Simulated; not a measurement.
A relaxation computed with an electronic-structure code, from input to last step.

```yaml
crystal:
  lattice:
    - [0.0, 4.50849417, 4.50849417]
    - [4.50849417, 0.0, 4.50849417]
    - [4.50849417, 4.50849417, 0.0]
  atoms:
    - { symbol: Hf, position: [0.625, 0.625, 0.125] }
    - { symbol: Hf, position: [0.625, 0.625, 0.625] }
    - { symbol: Hf, position: [0.25, 0.25, 0.25] }
    - { symbol: Hf, position: [0.625, 0.125, 0.625] }
    - { symbol: Hf, position: [0.0, 0.0, 0.0] }
    - { symbol: Hf, position: [0.125, 0.625, 0.625] }
    - { symbol: "N", position: [0.86721312, 0.86721312, 0.39836063] }
    - { symbol: "N", position: [0.86721312, 0.39836063, 0.86721312] }
    - { symbol: "N", position: [0.39836063, 0.86721312, 0.86721312] }
    - { symbol: "N", position: [0.86721312, 0.86721312, 0.86721312] }
    - { symbol: "N", position: [0.38278688, 0.38278688, 0.38278688] }
    - { symbol: "N", position: [0.85163937, 0.38278688, 0.38278688] }
    - { symbol: "N", position: [0.38278688, 0.38278688, 0.85163937] }
    - { symbol: "N", position: [0.38278688, 0.85163937, 0.38278688] }
basis:
  ecutwfc: 420
kpoints:
  mp_grid: { grid: [6, 6, 6] }
hamiltonian:
  xc: pbesol
scf:
  occupations: { method: gaussian, width: 0.02 }
output:
  forces: true
  stress: true
  eigenvalues: true
relax:
  adjacent_minimum: "off"
  f_tol: 0.005
  max_steps: 80
  cell: { stress_tol: 0.05 }
```

```bash
dft run input.yaml --threads 4 --pin off --max-ram 10240MiB --backend cpu --events-out ev --progress --plain --runs-dir out
```

Computed with an electronic-structure code, DFT PBEsol, scalar-relativistic, plane waves, PAW.

Of 4 frames 4 are shown, positions in Å and forces in eV/Å; the SCF threshold varies from step to step. Steps run on the plane waves of an earlier cell, with a Pulay correction in the pressure. The basis is chosen afresh for the last frame, the zero of the energies, and at times for earlier ones too; energy and pressure can step there, also at an unchanged geometry. Where two frames share a geometry here, they differ by under 2 meV/atom and 0.3 GPa.

```xyz
14
Lattice="0.0000 4.5085 4.5085 4.5085 0.0000 4.5085 4.5085 4.5085 0.0000" Properties=species:S:1:pos:R:3:forces:R:3 pbc="T T T" step=1 free_energy_over_end_meV_per_atom=0.17 pressure_GPa=-0.94
Hf    3.3814    3.3814    5.6356    0.0000    0.0000    0.0000
Hf    5.6356    5.6356    5.6356    0.0000    0.0000    0.0000
Hf    2.2542    2.2542    2.2542    0.0000    0.0000    0.0000
Hf    3.3814    5.6356    3.3814    0.0000    0.0000    0.0000
Hf    0.0000    0.0000    0.0000    0.0000    0.0000    0.0000
Hf    5.6356    3.3814    3.3814    0.0000    0.0000    0.0000
N     5.7058    5.7058    7.8197   -0.0112   -0.0112    0.0112
N     5.7058    7.8197    5.7058   -0.0112    0.0112   -0.0112
N     7.8197    5.7058    5.7058    0.0112   -0.0112   -0.0112
N     7.8197    7.8197    7.8197    0.0112    0.0112    0.0112
N     3.4516    3.4516    3.4516   -0.0112   -0.0112   -0.0112
N     3.4516    5.5654    5.5654   -0.0112    0.0112    0.0112
N     5.5654    5.5654    3.4516    0.0112    0.0112   -0.0112
N     5.5654    3.4516    5.5654    0.0112   -0.0112    0.0112
14
Lattice="0.0000 4.4999 4.4999 4.4999 0.0000 4.4999 4.4999 4.4999 0.0000" Properties=species:S:1:pos:R:3:forces:R:3 pbc="T T T" step=2 free_energy_over_end_meV_per_atom=-0.21 pressure_GPa=0.37
Hf    3.3749    3.3749    5.6249    0.0000    0.0000    0.0000
Hf    5.6249    5.6249    5.6249    0.0000    0.0000    0.0000
Hf    2.2500    2.2500    2.2500    0.0000    0.0000    0.0000
Hf    3.3749    5.6249    3.3749    0.0000    0.0000    0.0000
Hf    0.0000    0.0000    0.0000    0.0000    0.0000    0.0000
Hf    5.6249    3.3749    3.3749    0.0000    0.0000    0.0000
N     5.6944    5.6944    7.8053    0.0014    0.0014   -0.0014
N     5.6944    7.8053    5.6944    0.0014   -0.0014    0.0014
N     7.8053    5.6944    5.6944   -0.0014    0.0014    0.0014
N     7.8053    7.8053    7.8053   -0.0014   -0.0014   -0.0014
N     3.4445    3.4445    3.4445    0.0014    0.0014    0.0014
N     3.4445    5.5553    5.5553    0.0014   -0.0014   -0.0014
N     5.5553    5.5553    3.4445   -0.0014   -0.0014    0.0014
N     5.5553    3.4445    5.5553   -0.0014    0.0014   -0.0014
14
Lattice="0.0000 4.5023 4.5023 4.5023 0.0000 4.5023 4.5023 4.5023 0.0000" Properties=species:S:1:pos:R:3:forces:R:3 pbc="T T T" step=3 free_energy_over_end_meV_per_atom=-0.16 pressure_GPa=0.00
Hf    3.3767    3.3767    5.6279    0.0000    0.0000    0.0000
Hf    5.6279    5.6279    5.6279    0.0000    0.0000    0.0000
Hf    2.2512    2.2512    2.2512    0.0000    0.0000    0.0000
Hf    3.3767    5.6279    3.3767    0.0000    0.0000    0.0000
Hf    0.0000    0.0000    0.0000    0.0000    0.0000    0.0000
Hf    5.6279    3.3767    3.3767    0.0000    0.0000    0.0000
N     5.6976    5.6976    7.8094   -0.0002   -0.0002    0.0002
N     5.6976    7.8094    5.6976   -0.0002    0.0002   -0.0002
N     7.8094    5.6976    5.6976    0.0002   -0.0002   -0.0002
N     7.8094    7.8094    7.8094    0.0002    0.0002    0.0002
N     3.4464    3.4464    3.4464   -0.0002   -0.0002   -0.0002
N     3.4464    5.5582    5.5582   -0.0002    0.0002    0.0002
N     5.5582    5.5582    3.4464    0.0002    0.0002   -0.0002
N     5.5582    3.4464    5.5582    0.0002   -0.0002    0.0002
14
Lattice="0.0000 4.5023 4.5023 4.5023 0.0000 4.5023 4.5023 4.5023 0.0000" Properties=species:S:1:pos:R:3:forces:R:3 pbc="T T T" step=4 free_energy_over_end_meV_per_atom=0.00 pressure_GPa=-0.02
Hf    3.3767    3.3767    5.6279    0.0000    0.0000    0.0000
Hf    5.6279    5.6279    5.6279    0.0000    0.0000    0.0000
Hf    2.2512    2.2512    2.2512    0.0000    0.0000    0.0000
Hf    3.3767    5.6279    3.3767    0.0000    0.0000    0.0000
Hf    0.0000    0.0000    0.0000    0.0000    0.0000    0.0000
Hf    5.6279    3.3767    3.3767    0.0000    0.0000    0.0000
N     5.6976    5.6976    7.8094   -0.0003   -0.0003    0.0003
N     5.6976    7.8094    5.6976   -0.0003    0.0003   -0.0003
N     7.8094    5.6976    5.6976    0.0003   -0.0003   -0.0003
N     7.8094    7.8094    7.8094    0.0003    0.0003    0.0003
N     3.4464    3.4464    3.4464   -0.0003   -0.0003   -0.0003
N     3.4464    5.5582    5.5582   -0.0003    0.0003    0.0003
N     5.5582    5.5582    3.4464    0.0003    0.0003   -0.0003
N     5.5582    3.4464    5.5582    0.0003   -0.0003    0.0003
```

The run took 23 s on 4 threads of Oxide Virtual Turin-like Processor (Zen 5), with other jobs on the host, peak memory 0.93 GiB.

Spin–orbit coupling is left out, which can shift energies with elements as heavy as these.